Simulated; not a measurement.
**CuCl2: the effect of functional**

CuCl2:

```xyz
3
Lattice="4.4284 0.0000 0.0000 0.0000 4.4284 0.0000 0.0000 0.0000 4.2296" Properties=species:S:1:pos:R:3 pbc="T T T"
Cu    0.0000    0.0000    0.0000
Cl    0.0000    2.2142    0.0000
Cl    2.2142    0.0000    0.0000
```

Measurements of this composition are mostly on another form, of space group No. 12.

The cell isn't the ideal one: volume scaled by 0.94.

Alike in all runs:

```yaml
Program: an electronic-structure code
Task: single point
Potentials_or_basis: built-in PAW
k_mesh: 6 × 6 × 6
Occupations: fermi-dirac, width 0.05 eV
Spin: no spin polarisation
```

```csv
functional,cutoff,pressure (GPa)
LDA,420 eV (not typed: the program's choice for these potentials),?
PBEsol,420 eV (not typed: the program's choice for these potentials),0.7
r2SCAN,500 eV (not typed: the program's choice for these potentials),1.7
```

**Question.** What does the run with functional LDA give?

**Answer.** Pressure -1.2 GPa.

Caveats: an odd number of electrons without spin polarisation forces a metal; a magnetic or distorted state may lie lower; the run has no spin polarisation; the PAW data sets come from PBE, with cores solved anew for the run's functional, which leaves a small shift of forces and pressure; this functional lacks dispersion, which binds the layers, so the pressure and a relaxed spacing across them are unreliable (some runs).

Wall time of the runs with 3 atoms in the input: LDA single point, 2.7 s; PBEsol single point, 3.8 s; r2SCAN single point, 8.8 s. They ran on one thread of Intel Xeon at 2.3 GHz. Launch command: `dft run input.yaml --threads 1 --pin off --max-ram 3584MiB --backend cpu --events-out ev --progress --plain --runs-dir out`. This isn't a like-for-like benchmark. The hosts were shared with other jobs. The program was a development build.
